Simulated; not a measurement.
Runs of the program on MnS. The structure is cubic, space group F-43m (No. 216). Conventional cell: a = 4.947 Å, b = 4.947 Å, c = 4.947 Å, α = 90.00°, β = 90.00°, γ = 90.00°. Mn (site symmetry -43m) is surrounded by 4 S at 2.14 Å. Around S (site symmetry -43m) lie 4 Mn at 2.14 Å. The cell is a database's computed one.

```csv
task,level,potentials or basis,spin,U,cell,k mesh,cutoff (eV),smearing,basis error allowed,gap on the mesh (eV),pressure (GPa),moment (μB),relaxed volume (Å³/atom)
relaxation of cell and atoms,PBEsol+D4,"all-electron LAPW, scalar-relativistic","collinear, ferromagnetic start",-,relaxed,9 × 9 × 9,-,fermi-dirac 0.05 eV,0.001 eV/atom,-,0.0,0.19,14.55
band structure,PBEsol,"all-electron LAPW, scalar-relativistic","collinear, ferromagnetic start",-,as given,9 × 9 × 9,344,fermi-dirac 0.05 eV,0.001 eV/atom,-,-3.0,0.24,-
density of states,PBEsol+U,"all-electron LAPW, scalar-relativistic","collinear, ferromagnetic start",Mn d U = 4 eV,as given,9 × 9 × 9,344,fermi-dirac 0.05 eV,0.001 eV/atom,none,48.7,4.47,-
single point,PBEsol,"all-electron LAPW, scalar-relativistic",off,-,as given,9 × 9 × 9,344,fermi-dirac 0.05 eV,0.001 eV/atom,none,-3.1,-,-
relaxation of cell and atoms,PBEsol,"all-electron LAPW, scalar-relativistic","collinear, ferromagnetic start",-,relaxed,9 × 9 × 9,-,fermi-dirac 0.05 eV,0.001 eV/atom,-,0.0,(b),14.82
band structure,PBEsol,"all-electron LAPW, non-relativistic","collinear, ferromagnetic start",-,as given,9 × 9 × 9,344,fermi-dirac 0.05 eV,0.001 eV/atom,-,-2.0,(c),-
band structure,PBEsol,all-electron PAW datasets made for the crystal,"collinear, ferromagnetic start",-,as given,9 × 9 × 9,340,fermi-dirac 0.05 eV,-,-,-3.0,0.24,-
phonons,PBEsol,"all-electron LAPW, scalar-relativistic","collinear, ferromagnetic start",-,as given,7 × 7 × 7,371,fermi-dirac 0.05 eV,0.001 eV/atom,none,-,(a),-
band structure,r2SCAN,"all-electron LAPW, scalar-relativistic","collinear, ferromagnetic start",-,as given,9 × 9 × 9,344,fermi-dirac 0.05 eV,0.001 eV/atom,-,33.9,3.72,-
single point,PBEsol+D4+U,"all-electron LAPW, scalar-relativistic","collinear, ferromagnetic start",Mn d U = 4.5 eV,as given,9 × 9 × 9,344,fermi-dirac 0.1 eV,0.001 eV/atom,none,49.7,4.60,-
band structure,PBEsol,"all-electron LAPW, inner shells corrected to Dirac's equation","collinear, ferromagnetic start",-,as given,9 × 9 × 9,344,fermi-dirac 0.05 eV,0.001 eV/atom,-,-3.0,0.24,-
```

Task: Fill in the values left out.

Result: (a) 0.27; (b) 0.22; (c) 0.20.

Caveats: the moment fell far below its start of 4 μB, so a state of higher moment may lie lower in energy (some runs); semilocal functionals often make such compounds metallic where correlation or magnetic order opens a gap, which also shifts bond lengths (some runs); the pressure on the cell as given is tens of GPa (some runs); a cell with one magnetic atom can't hold antiferromagnetic order, which such compounds often take (some runs); the magnetic state may not be the lowest (some runs); U is the effective U less J, on atomic orbitals that reach past the spheres (some runs); the k mesh is thin for a metal, which can move the energy by tens of meV per atom (some runs).

A k mesh can miss the band edges.

A gap of «none» marks a metal or a gap under the smearing width.

Not every run made on this cell is shown here.

Cost: 11 timed runs behind this took 7.8 to 75 s of wall time each (median 58 s), on 2 threads of various AMD EPYC, Arm Neoverse and Intel Xeon processors. For example: PBEsol single point (2 atoms), 7.8 s; r2SCAN band structure (2 atoms), 12 s; PBEsol+D4+U single point (2 atoms), 17 s; PBEsol band structure (4 runs, 2 atoms), 56 to 65 s each; PBEsol+D4 cell relaxation (2 atoms), 72 s; PBEsol phonon run, 75 s. Launch command: `dft run input.yaml --threads 2 --pin off --max-ram 6144MiB --backend cpu --events-out ev --progress --plain --runs-dir out`. This isn't a like-for-like benchmark. The hosts were shared, and the program was a development build.
